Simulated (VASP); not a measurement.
Write the native input for VASP 6.6.1 that does the following.

- Task: single point
- Functional: PBEsol
- Potentials or basis: VASP PAW PBE potentials, release 64 (Si)
- Cutoff: 350 eV
- k mesh: 2 × 3 × 3
- Occupations: gaussian, width 0.03 eV
- Spin: no spin polarisation
- Dq: 0
- Further INCAR settings: LREAL = Auto; ALGO = Normal; EDIFF = 1e-05; NBANDS = 63

The structure of Si (a cell with a defect) lies in POSCAR:

```
Si
1.0
    0.0000000000      8.1555000000      8.1555000000
    5.4370000000      0.0000000000      5.4370000000
    5.4370000000      5.4370000000      0.0000000000
Si
23
Direct
    0.0000000000      0.0000000000      0.5000000000
    0.0000000000      0.5000000000      0.0000000000
    0.0000000000      0.5000000000      0.5000000000
    0.3333330000      0.0000000000      0.0000000000
    0.3333330000      0.0000000000      0.5000000000
    0.3333330000      0.5000000000      0.0000000000
    0.3333330000      0.5000000000      0.5000000000
    0.6666670000      0.0000000000      0.0000000000
    0.6666670000      0.0000000000      0.5000000000
    0.6666670000      0.5000000000      0.0000000000
    0.6666670000      0.5000000000      0.5000000000
    0.0833333333      0.1250000000      0.1250000000
    0.0833333333      0.1250000000      0.6250000000
    0.0833333333      0.6250000000      0.1250000000
    0.0833333333      0.6250000000      0.6250000000
    0.4166663333      0.1250000000      0.1250000000
    0.4166663333      0.1250000000      0.6250000000
    0.4166663333      0.6250000000      0.1250000000
    0.4166663333      0.6250000000      0.6250000000
    0.7500003333      0.1250000000      0.1250000000
    0.7500003333      0.1250000000      0.6250000000
    0.7500003333      0.6250000000      0.1250000000
    0.7500003333      0.6250000000      0.6250000000
```

One way to write it, as run:

INCAR

```
PREC = Accurate ; ENCUT = 350
EDIFF = 1E-5 ; ISMEAR = 0
SIGMA = 0.03 ; LREAL = Auto
LASPH = True ; NELM = 120
ALGO = Normal ; ISIF = 2
LWAVE = False ; LCHARG = False
GGA = PS ; NBANDS = 63
LORBIT = 11 ; KPAR = 4
```

KPOINTS

```
Automatic mesh
0
Gamma
  2 3 3
```

Potentials or basis: VASP PAW PBE potentials, release 64 (Si).

Launch:

```bash
$ cat potpaw_PBE.64/Si/POTCAR > POTCAR
$ mpirun -np 4 vasp_std > vasp.out
```

Results of the run:

```json
{
 "Pressure": "-1.1 GPa",
 "Largest force": "0.408 eV/Å",
 "Band gap on the k mesh": "none (metal or under the smearing width)",
 "Valence electrons inside the program's atomic spheres": "Si 1.68, 1.69, 1.63"
}
```

Caveat: the PAW data sets were made with another functional, which shifts forces and pressure a little; the cell was measured hot, at 618 K.

Run time: 52 s on 4 MPI ranks on Intel(R) Xeon(R) Platinum 8488C (Sapphire Rapids), on a shared host, peak memory 0.38 GiB a rank.
